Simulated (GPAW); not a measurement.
A run of GPAW 26.7.0 is set up as follows.

File run.py:

```python
from ase.calculators.mixing import SumCalculator
from ase.filters import FrechetCellFilter
from ase.io import read, write
from ase.optimize import LBFGS
from dftd3.ase import DFTD3
from gpaw import GPAW, PW

atoms = read('HfS2.xyz')

calc = GPAW(mode=PW(600),
            xc='PBE',
            kpts={'size': (6, 6, 3), 'gamma': True},
            occupations={'name': 'fermi-dirac', 'width': 0.05},
            nbands=24,
            convergence={'density': 1e-05, 'energy': 1e-05},
            maxiter=150,
            txt='gpaw.txt')
atoms.calc = SumCalculator([calc, DFTD3(method='pbe', damping='d3zero')])
opt = LBFGS(FrechetCellFilter(atoms), trajectory='relax.traj', logfile='-')
done = opt.run(fmax=0.02, steps=40)
calc.write('gs.gpw')
write('result.traj', atoms)
print('Converged:', done)
print('Cell:', atoms.cell.cellpar().round(4))
print('Volume:', round(atoms.get_volume(), 4))
print(atoms.get_scaled_positions().round(5))
```

HfS2.xyz

```xyz
3
Lattice="3.6396641800 0.0000000000 0.0000000000 -1.8198320900 3.1520416411 0.0000000000 0.0000000000 0.0000000000 6.0555624700" Properties=species:S:1:pos:R:3 pbc="T T T"
Hf     0.0000000000      0.0000000000      0.0000000000
S     -0.0000000002      2.1013610942      1.4294031071
S      1.8198320902      1.0506805469      4.6261593629
```

Potentials or basis: GPAW PAW data sets (gpaw-data 1.2.1), pw.

Command:

```console
$ OMP_NUM_THREADS=1 python run.py
```

**Question.** Estimate the dispersion energy per atom.

**Answer.** -0.213 eV.

**Question.** Estimate the band gap on the k mesh.

**Answer.** 1.07 eV, indirect (least direct gap 1.87 eV).

**Question.** Predict the relaxed cell.

**Answer.** a = 3.632 Å, b = 3.632 Å, c = 5.872 Å, α = 90.00°, β = 90.00°, γ = 120.00°.

**Question.** Predict the space group after relaxing (to 0.05 Å).

**Answer.** P-3m1 (No. 164).

Forces on the atoms (eV/Å):
```
Hf   0.000  0.000  0.000
S    0.000  0.000  0.012
S    0.000  0.000 -0.012
```

Caveat: the real-space grid changes only in steps as the cell moves; spin-orbit coupling is left out, which moves the levels of the heavy elements; an odd mesh through Γ misses points on the zone boundary, where band edges often lie.

Run time: the PBE+D3 cell relaxation behind this (3 atoms in its input) needed 2.5 min of wall time on one thread of Arm Neoverse V2. The host was shared with other jobs, which can slow a run.
